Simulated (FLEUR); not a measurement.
## NbRu: equation of state with r2SCAN

Crystal: NbRu.

```
Ru Nb
1.0
     3.00000    0.00000    0.00000
     0.00000    3.00000    0.00000
     0.00000    0.00000    3.38000
Ru Nb
1 1
Direct
  0.50000 0.50000 0.50000
  0.00000 0.00000 0.00000
```

```json
{
  "Program": "FLEUR MaX-R8.1 (later development tree)",
  "Task": "equation of state",
  "Functional": "r2SCAN",
  "Potentials or basis": "all-electron",
  "Basis": "FLAPW",
  "Kmax": "4.26 1/bohr",
  "k mesh": "9 × 9 × 8",
  "Occupations": "fermi-dirac, width 0.05 eV",
  "Spin": "no spin polarisation",
  "Gmax": "13.2 1/bohr",
  "Muffin-tin radii": "Ru 2.3, Nb 2.3 bohr",
  "lmax": "Ru 9, Nb 9",
  "lnonsphr": "Ru 9, Nb 9",
  "Local orbitals a species": "Ru 5, Nb 5"
}
```

```yaml
Equilibrium_volume: 15.79 Å³/atom
Bulk_modulus_at_fixed_shape_and_positions: 248 GPa
```

Energy against volume, from the lowest point:
```csv
volume (Å³/atom),energy (meV/atom)
14.297,128.42
14.602,78.46
15.210,17.35
15.818,0.00
16.123,5.31
```

Caveat: the meta-GGA is that of a development version, with a GGA for the radial functions and cores and without core tails; the cell was scaled at fixed shape and fractional positions, which overstates the stiffness of a crystal with free parameters, most of all of layers and chains.
